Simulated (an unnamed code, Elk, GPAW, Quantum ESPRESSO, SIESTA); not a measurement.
## MoS2: 6 runs at one level of theory

```
CELL_PARAMETERS angstrom
3.18413 0.00000 0.00000
-1.59206 2.75753 0.00000
0.00000 0.00000 17.33460
ATOMIC_POSITIONS crystal
Mo 0.00000 0.00000 0.00000
S 0.33333 0.66667 0.91051
S 0.33333 0.66667 0.08949
```

Measurements of this composition are mostly on another form, of space group No. 194.

The cell holds a layer with vacuum beside it, so values per volume hang on the cell's height.

Alike in all runs: task band structure; functional PBEsol; k mesh 10 × 10 × 2; occupations fermi-dirac, width 0.05 eV; no spin polarisation; no spin-orbit coupling. Gaps are the smaller of the mesh's and the band path's.

```csv
program and potentials,plane-wave cutoff (eV),notes,band gap (eV),largest force (eV/Å)
"Elk, all-electron APW+lo",-,-,1.58,0.039
"unnamed code, all-electron LAPW, scalar-relativistic",-,-,1.59,0.148
"Quantum ESPRESSO, GBRV 1.5 PBEsol",612,8.67 valence electrons an atom on average,?,?
"GPAW, PAW data sets generated for this functional",600,8.67 valence electrons an atom on average,1.57,0.149
"unnamed code, PAW datasets made for the crystal",300,6 valence electrons an atom on average,1.59,0.148
"SIESTA, files PseudoDojo sr-pbesol-0.4.1-standard, DZP (energy shift 0.003 Ry; two zetas on semicore shells)",-,atomic basis; 8.67 valence electrons an atom on average,1.57,0.241
```

Q: Estimate from the other rows what the run with Quantum ESPRESSO, GBRV 1.5 PBEsol gave.

A: Band gap 1.58 eV; largest force 0.165 eV/Å. The other rows, which needn't bracket it: band gap 1.57 to 1.59; largest force 0.039 to 0.241.

Time and hardware: 6 timed runs behind this (inputs of 3 atoms), on 1 to 8 threads or MPI ranks of various Arm Neoverse and Intel Xeon processors. For example: PBEsol band structure in the unnamed code (2 runs), 39 to 42 s each on 2 threads. The times give a sense of scale. The hosts were shared, so the times are rough. The unnamed code was a development build. The version of Quantum ESPRESSO was 7.5.
